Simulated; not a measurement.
## Telling polymorphs of ZnH2O2 apart by ²H

Level of theory: DFT, PBE, plane waves and PAW, scalar-relativistic, 420 eV cutoff. Q(²H) = 2.858 mb, I = 1. The cells come from the Materials Project (computed, not necessarily observed phases), with the atoms as given. Calculated pressures reach 4 GPa in size and forces 0.3 eV/Å in them. Spin–orbit coupling is left out.

Question: Rank the structures by their largest ²H |C_Q|, smallest first.
A.
ZnH2O2
```cif
data_ZnH2O2
_symmetry_space_group_name_H-M 'P2_12_12_1'
_symmetry_Int_Tables_number 19
_cell_length_a 4.7945
_cell_length_b 5.0422
_cell_length_c 8.5447
_cell_angle_alpha 90.000
_cell_angle_beta 90.000
_cell_angle_gamma 90.000
loop_
_atom_site_label
_atom_site_type_symbol
_atom_site_symmetry_multiplicity
_atom_site_Wyckoff_symbol
_atom_site_fract_x
_atom_site_fract_y
_atom_site_fract_z
Zn Zn 4 a 0.0734 0.6449 0.1236
H5 H 4 a 0.2542 0.1742 0.1549
H9 H 4 a 0.0377 0.6382 0.8420
O13 O 4 a 0.1804 0.3146 0.2247
O17 O 4 a 0.8867 0.6141 0.9203
```
B.
ZnH2O2
Space group P2_1 (No. 4); a = 4.7990, b = 8.8052, c = 5.0560 Å, β = 90.38°.

| site | Wyckoff | site symmetry | x | y | z |
| --- | --- | --- | --- | --- | --- |
| Zn1 | 2a | 1 | 0.6801 | 0.6335 | 0.1400 |
| Zn2 | 2a | 1 | 0.8138 | 0.3818 | 0.6450 |
| H5 | 2a | 1 | 0.4807 | 0.5975 | 0.6728 |
| H6 | 2a | 1 | 0.0054 | 0.4137 | 0.1790 |
| H9 | 2a | 1 | 0.7220 | 0.9091 | 0.1274 |
| H10 | 2a | 1 | 0.7863 | 0.1048 | 0.6382 |
| O13 | 2a | 1 | 0.5495 | 0.5275 | 0.8169 |
| O14 | 2a | 1 | 0.9378 | 0.4857 | 0.3193 |
| O17 | 2a | 1 | 0.8739 | 0.8320 | 0.0997 |
| O18 | 2a | 1 | 0.6314 | 0.1801 | 0.6080 |

Answer: B (0.188 MHz), A (0.216 MHz).

Cost: of two timed runs behind this (inputs of 20 atoms), the shorter took 42 s of wall time and the longer 75 s, on one thread of Arm Neoverse V1. Launch command: `dft run input.yaml --threads 1 --pin off --max-ram 2560MiB --backend cpu --events-out ev --progress --plain --runs-dir out`. The hosts were shared with other jobs. The program was a development build.
